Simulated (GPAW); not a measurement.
Sb:

```
CELL_PARAMETERS angstrom
-1.57654 1.57654 2.71194
1.57654 -1.57654 2.71194
1.57654 1.57654 -2.71194
ATOMIC_POSITIONS crystal
Sb 0.00000 0.00000 0.00000
```

This isn't the form of Sb at room conditions, which is rhombohedral.

```yaml
Program: GPAW 26.7.0
Task: relaxation of cell and atoms
Functional: PBEsol
Potentials_or_basis: PAW data sets generated in the run's folder for this functional
Cutoff: 600 eV
Basis: pw
k_mesh: 9 × 9 × 9
Occupations: fermi-dirac, width 0.05 eV
Spin: no spin polarisation
```

At the start: pressure -1.5 GPa; volume 26.96 Å³/atom.

Q: Where does the relaxation end?

A: Over 5 steps the energy falls by 3.9 meV/atom and the volume is 26.42 Å³/atom (-2.0 %); space group I4/mmm (No. 139, to 0.05 Å).

Step by step:
```csv
step,energy change (eV),largest force (eV/Å),pressure (GPa),volume (Å³)
1,0.0000,0.0000,-1.48,26.96
2,-0.0023,0.0000,-0.79,26.68
3,-0.0034,0.0000,0.11,26.33
4,-0.0035,0.0000,0.09,26.34
5,-0.0039,0.0000,0.01,26.42
```

Final structure:
```cif
data_structure
_symmetry_space_group_name_H-M 'P 1'
_symmetry_Int_Tables_number 1
_cell_length_a 3.5039
_cell_length_b 3.5039
_cell_length_c 3.5039
_cell_angle_alpha 127.251
_cell_angle_beta 127.251
_cell_angle_gamma 77.842
_cell_volume 26.42
loop_
_atom_site_label
_atom_site_type_symbol
_atom_site_fract_x
_atom_site_fract_y
_atom_site_fract_z
_atom_site_occupancy
Sb1 Sb 0.00000 0.00000 0.00000 1
```

Caveat: the real-space grid changes only in steps as the cell moves.

The PBEsol cell relaxation behind this took 55 s (wall time) on one thread of Arm Neoverse V2. The host was shared with other jobs.
